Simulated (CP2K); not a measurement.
Runs of CP2K 2026.2 on Si. Symmetry: P6_3/mmc, No. 194, hexagonal system. Conventional cell: a = 3.831 Å, b = 3.831 Å, c = 6.333 Å, α = 90.00°, β = 90.00°, γ = 120.00°. Around Si (site symmetry 3m) lie 4 Si at 2.35 to 2.37 Å. This isn't the form of Si at room conditions, which is diamond.

```tsv
task	level	potentials or basis	cell	k mesh	smearing	EPS_DEFAULT	k points reduced by the point group	NGRIDS	basis sets	potentials	gap on the mesh (eV)	pressure (GPa)	relaxed volume (Å³/atom)	largest force (eV/Å)
band structure	LDA	GTH_POTENTIALS Si GTH-PADE-q4; TZVP-MOLOPT-PBE-GTH basis	as given	8 × 8 × 4	fermi-dirac 0.05 eV	1.0E-9	yes	5	Si TZVP-MOLOPT-PBE-GTH-q4	Si GTH-PADE-q4 of GTH_POTENTIALS	-	-2.7	-	0.02
relaxation of cell and atoms	LDA	GTH_POTENTIALS Si GTH-PADE-q4; TZVP-MOLOPT-PBE-GTH basis	relaxed	6 × 6 × 4	fermi-dirac 0.01 eV	1.0E-9	-	5	Si TZVP-MOLOPT-PBE-GTH-q4	Si GTH-PADE-q4 of GTH_POTENTIALS	0.48	0.0	19.54	0.04
band structure	r2SCAN	POTENTIAL_UZH Si GTH-SCAN-q4; TZVP-MOLOPT-SCAN-GTH basis	as given	8 × 8 × 4	fermi-dirac 0.1 eV	1.0E-9	yes	4	Si TZVP-MOLOPT-SCAN-GTH-q4	Si GTH-SCAN-q4 of POTENTIAL_UZH	-	(a)	-	-
relaxation of cell and atoms	LDA	GTH_POTENTIALS Si GTH-PADE-q4; TZVP-MOLOPT-PBE-GTH basis	relaxed	6 × 6 × 4	fermi-dirac 0.1 eV	1.0E-10	-	4	Si TZVP-MOLOPT-PBE-GTH-q4	Si GTH-PADE-q4 of GTH_POTENTIALS	0.48	0.0	19.54	0.04
```

Alike in all rows: no spin polarisation.

**Question.** Estimate the missing entries.

**Answer.** (a) -0.8.

Caveats: the basis of atomic orbitals isn't converged, which shifts pressures, moduli and gaps.

A k mesh can miss the band edges.

Not every run made on this cell is shown here.

Wall-clock times with 4 atoms in the input: LDA band structure, 11 s on 4 MPI ranks; r2SCAN band structure, 25 s on 4 MPI ranks; LDA cell relaxation (2 runs), 2 to 2.9 min each on 1 to 3 threads or MPI ranks. They ran on Arm Neoverse V1 or Arm Neoverse V2. Launch command of the longest: `OMP_NUM_THREADS=1 cp2k.psmp -i si_vcrelax.inp -o si_vcrelax.out`. This isn't a like-for-like benchmark. The hosts were shared, so the times are rough.
